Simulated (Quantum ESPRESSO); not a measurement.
Crystal: SnP.

```
Sn P
1.0
     0.00000    2.77934    2.77934
     2.77934    0.00000    2.77934
     2.77934    2.77934    0.00000
Sn P
1 1
Direct
  0.50049 0.49695 0.49559
  0.98547 0.02026 0.00592
```

The cell comes from a database or a generator and needn't be the stable form of this composition.

The cell isn't the ideal one: atoms moved at random, drawn with an rms of 0.05 Å.

A run of Quantum ESPRESSO 7.5 on this cell left the log below. Logs are shortened: lines on timing, memory, paths and dates and some standing lists are left out, and cuts for length are marked.

```text
This program is part of the open-source Quantum ESPRESSO suite
     for quantum simulation of materials; please cite
         "P. Giannozzi et al., J. Phys.:Condens. Matter 21 395502 (2009);
         "P. Giannozzi et al., J. Phys.:Condens. Matter 29 465901 (2017);
         "P. Giannozzi et al., J. Chem. Phys. 152 154105 (2020);
     in publications or presentations arising from this work. More details at

     Subspace diagonalization in iterative solution of the eigenvalue problem:
     a serial algorithm will be used

     G-vector sticks info
     --------------------
     sticks:   dense  smooth     PW     G-vecs:    dense   smooth      PW
     Sum        1813     913    271                51445    18149    2975

     Using Slab Decomposition

     bravais-lattice index     =            0
     lattice parameter (alat)  =       7.4277  a.u.
     unit-cell volume          =     289.7677 (a.u.)^3
     number of atoms/cell      =            2
     number of atomic types    =            2
     number of electrons       =        19.00
     number of Kohn-Sham states=           16
     kinetic-energy cutoff     =      60.0000  Ry
     charge density cutoff     =     480.0000  Ry
     scf convergence threshold =      4.0E-10
     mixing beta               =       0.5000
     number of iterations used =            8  plain     mixing
     Exchange-correlation= PBE
                           (   1   4   3   4   0   0   0)

     celldm(1)=   7.427711  celldm(2)=   0.000000  celldm(3)=   0.000000
     celldm(4)=   0.000000  celldm(5)=   0.000000  celldm(6)=   0.000000

     crystal axes: (cart. coord. in units of alat)
               a(1) = (   0.000000   0.707107   0.707107 )
               a(2) = (   0.707107   0.000000   0.707107 )
               a(3) = (   0.707107   0.707107   0.000000 )

     reciprocal axes: (cart. coord. in units 2 pi/alat)
               b(1) = ( -0.707107  0.707107  0.707107 )
               b(2) = (  0.707107 -0.707107  0.707107 )
               b(3) = (  0.707107  0.707107 -0.707107 )

     PseudoPot. # 1 for Sn read from file:
     Sn_pbe_v1.uspp.F.UPF
     Pseudo is Ultrasoft + core correction, Zval = 14.0
     Generated by new atomic code, or converted to UPF format
     Using radial grid of  891 points,  6 beta functions with:
                l(1) =   0
                l(2) =   0
                l(3) =   1
                l(4) =   1
                l(5) =   2
                l(6) =   2
     Q(r) pseudized with  6 coefficients,  rinner =    1.200   1.200   1.200
                                                       1.200   1.200

     PseudoPot. # 2 for P  read from file:
     P.pbe-n-rrkjus_psl.1.0.0.UPF
     Pseudo is Ultrasoft + core correction, Zval =  5.0
     Generated using "atomic" code by A. Dal Corso  v.5.1
     Using radial grid of 1147 points,  6 beta functions with:
                l(1) =   0
                l(2) =   0
                l(3) =   1
                l(4) =   1
                l(5) =   2
                l(6) =   2
     Q(r) pseudized with 0 coefficients

     atomic species   valence    mass     pseudopotential
     Sn               14.00   118.71000     Sn( 1.00)
     P                 5.00    30.97380     P ( 1.00)

     No symmetry found

   Cartesian axes

     site n.     atom                  positions (alat units)
         1        Sn     tau(   1) = (   0.7018275   0.7043356   0.7052959  )
         2        P      tau(   2) = (   0.0185113  -0.0060917   0.0040546  )

     number of k points=   260  Fermi-Dirac smearing, width (Ry)=  0.0037

     Number of k-points >= 100: set verbosity='high' to print them.

     Dense  grid:    51445 G-vectors     FFT dimensions: (  54,  54,  54)

     Smooth grid:    18149 G-vectors     FFT dimensions: (  40,  40,  40)

     Initial potential from superposition of free atoms

     starting charge      17.9998, renormalised to      19.0000
     Starting wfcs are   13 randomized atomic wfcs +    3 random wfcs

     Self-consistent Calculation

     iteration #  1     ecut=    60.00 Ry     beta= 0.50
     Davidson diagonalization with overlap
     ethr =  1.00E-02,  avg # of iterations =  7.0

     total energy              =    -177.04490523 Ry
     estimated scf accuracy    <       0.86071457 Ry

     iteration #  2     ecut=    60.00 Ry     beta= 0.50
     Davidson diagonalization with overlap
     ethr =  4.53E-03,  avg # of iterations =  2.0

     total energy              =    -177.27829202 Ry
     estimated scf accuracy    <       0.04783117 Ry

     iteration #  3     ecut=    60.00 Ry     beta= 0.50
     Davidson diagonalization with overlap
     ethr =  2.52E-04,  avg # of iterations =  2.6
[... 29 lines left out ...]
     total energy              =    -177.28569374 Ry
     estimated scf accuracy    <          1.7E-09 Ry

     iteration #  8     ecut=    60.00 Ry     beta= 0.50
     Davidson diagonalization with overlap
     ethr =  9.09E-12,  avg # of iterations =  4.1

     total energy              =    -177.28569374 Ry
     estimated scf accuracy    <          7.3E-10 Ry

     iteration #  9     ecut=    60.00 Ry     beta= 0.50
     Davidson diagonalization with overlap
     ethr =  3.82E-12,  avg # of iterations =  2.0

     End of self-consistent calculation

     Number of k-points >= 100: set verbosity='high' to print the bands.

     the Fermi energy is    10.3183 ev

!    total energy              =    -177.28569374 Ry
     estimated scf accuracy    <          7.0E-12 Ry
     smearing contrib. (-TS)   =      -0.00064880 Ry
     internal energy E=F+TS    =    -177.28504494 Ry

     The total energy is F=E-TS. E is the sum of the following terms:
     one-electron contribution =     -55.02058543 Ry
     hartree contribution      =      40.66086748 Ry
     xc contribution           =     -51.97552575 Ry
     ewald contribution        =    -110.94980124 Ry

     convergence has been achieved in   9 iterations

     Forces acting on atoms (cartesian axes, Ry/au):

     atom    1 type  1   force =     0.00624467   -0.00075842    0.00134822
     atom    2 type  2   force =    -0.00624467    0.00075842   -0.00134822

     Total force =     0.009098     Total SCF correction =     0.000005

     Computing stress (Cartesian axis) and pressure

          total   stress  (Ry/bohr**3)                   (kbar)     P=       17.06
   0.00016639  -0.00000194   0.00000343           24.48       -0.29        0.50
  -0.00000194   0.00008912  -0.00000049           -0.29       13.11       -0.07
   0.00000343  -0.00000049   0.00009233            0.50       -0.07       13.58

=------------------------------------------------------------------------------=
   JOB DONE.
=------------------------------------------------------------------------------=
```

Write the input and the command behind it.

Single point with PBE, no spin polarisation. The files as run (others can give the same):

pw.in
```
&CONTROL
  calculation = 'scf'
  prefix = 'pwscf'
  outdir = './tmp'
  pseudo_dir = './pseudo'
  tprnfor = .true.
  tstress = .true.
  disk_io = 'nowf'
/
&SYSTEM
  ibrav = 0
  nat = 2
  ntyp = 2
  ecutwfc = 60
  ecutrho = 480
  nbnd = 16
  occupations = 'smearing'
  smearing = 'fd'
  degauss = 0.00367493
/
&ELECTRONS
  conv_thr = 4d-10
  electron_maxstep = 120
  mixing_beta = 0.5
/
ATOMIC_SPECIES
Sn   118.7100 Sn_pbe_v1.uspp.F.UPF
P     30.9738 P.pbe-n-rrkjus_psl.1.0.0.UPF
CELL_PARAMETERS angstrom
   0.0000000000    2.7793363473    2.7793363473
   2.7793363473    0.0000000000    2.7793363473
   2.7793363473    2.7793363473    0.0000000000
ATOMIC_POSITIONS crystal
Sn     0.5004930000    0.4969460000    0.4955880000
P     -0.0145300000    0.0202640000    0.0059150000
K_POINTS automatic
8 8 8 0 0 0
```

Potentials or basis: SSSP 1.3 efficiency PBE.
Command:
```console
$ OMP_NUM_THREADS=1 pw.x -in pw.in > pw.out
```

Timing: the PBE single point behind this (2 atoms in its input) took 95 s of wall time on one thread of Intel Xeon 6975P-C (Granite Rapids). The host was shared with other jobs.
